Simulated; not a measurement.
What does this script print? It uses the Python package of the program (0.2.0).

Script `robust.py`:
```python
'''Stop the SCF of Ta2N from a callback once the residual is small.'''

import dft

params = {
    'xc': 'pbe',
    'mesh': (9, 9, 5),
}


def main() -> None:
    cell = (
        dft.Lattice.from_parameters(3.112862, 3.112862, 4.869841, alpha=90, beta=90, gamma=120)
        .space_group(164)
        .atom('Ta', (2 / 3, 1 / 3, 0.745289))
        .atom('N', (0.0, 0.0, 0.0))
    )

    calc = (
        cell.calculation()
        .functional(params['xc'])
        .kpoints(*params['mesh'])
        .occupations(dft.OccupationsMethod.FERMI_DIRAC)
    )

    token = dft.CancelToken()


    def watch(event):
        if event['event'] == 'scf_iter':
            row = event['data']
            print(f'iteration {row["iter"]:2d}  Harris-Foulkes {row["harris_foulkes_ev"]:.5f} eV  residual {row["dr2_ev"]:.2e} eV')
            if row['dr2_ev'] < 1e-2:
                token.cancel()


    try:
        calc.session().plan().execute(on_event=watch, cancel=token)
        print('finished before the stop was seen')
    except dft.CancelledError:
        print('stopped by the token')


if __name__ == '__main__':
    main()
```

```console
$ python robust.py
DeckWarning: basis.ecutwfc = 420 eV, auto-derived from the records' recommended cutoffs: set by Ta (normal level)
iteration  1  Harris-Foulkes -20250.92959 eV  residual 1.21e-02 eV
iteration  2  Harris-Foulkes -20250.92815 eV  residual 4.73e-03 eV
stopped by the token
```
(Warnings from the package without file and line.)

What to keep in mind:
- Total energies depend on the potentials; only differences at equal settings carry meaning. A total without «per atom» is that of the cell as typed.
- Spin is left out of this run.
- Spin-orbit coupling, which matters for elements this heavy, is left out.
- This cell is a computed structure, which may not be the phase found in nature.
- Timing: 1.5 s on 1 thread of AMD EPYC 7R43 64-Core Processor (Zen 3), on a shared host, peak memory 0.37 GiB.
